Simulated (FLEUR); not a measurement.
**RbH under changes of volume**

One of the cells (27.503 Å³/atom); the others are scaled copies at fixed shape and fractional positions:

```
Rb H
1.0
     0.00000    3.01850    3.01850
     3.01850    0.00000    3.01850
     3.01850    3.01850    0.00000
Rb H
1 1
Cartesian
  0.0000 0.0000 0.0000
  3.0185 3.0185 3.0185
```

| Quantity | Value |
| --- | --- |
| Program | FLEUR MaX-R8.1 (later development tree) |
| Functional | PBE |
| Potentials or basis | all-electron |
| Basis | FLAPW |
| Kmax | 3.8 1/bohr |
| k mesh | 8 × 8 × 8 |
| Occupations | fermi-dirac, width 0.05 eV |
| Spin | no spin polarisation |

```csv
volume (Å³/atom),energy over the lowest point (meV/atom),gap on the mesh (eV)
25.852,4.79,2.89
26.402,?,?
26.953,0.68,2.91
27.503,0.00,2.92
28.053,0.12,2.92
28.603,0.97,2.93
29.153,2.49,2.93
```

Question: What does the run at 26.402 Å³/atom give?

Answer: Energy over the lowest point 2.25 meV/atom; gap on the mesh 2.90 eV.

Worked out: A Birch-Murnaghan fit of order 3 (a polynomial in V^(-2/3)) to the other rows has its minimum at 27.69 Å³/atom with B0 = V·E''(V) = 11.4 GPa and B' = 3.7. It gives 2.25 meV/atom at 26.402 Å³/atom, against the run's 2.25. 

Energies are extrapolated to zero smearing.

A mesh can miss the band edges. Spin-orbit coupling on Rb is left out.

Cost: 7 timed runs behind this (PBE equation of state; inputs of 2 atoms) needed 24 to 28 s of wall time each (median 26 s), on one thread of Arm Neoverse V2. Launch command: `inpgen -f crystal.txt -profile fastHighL; fleur_MPI`. The hosts were shared, so the times are rough.
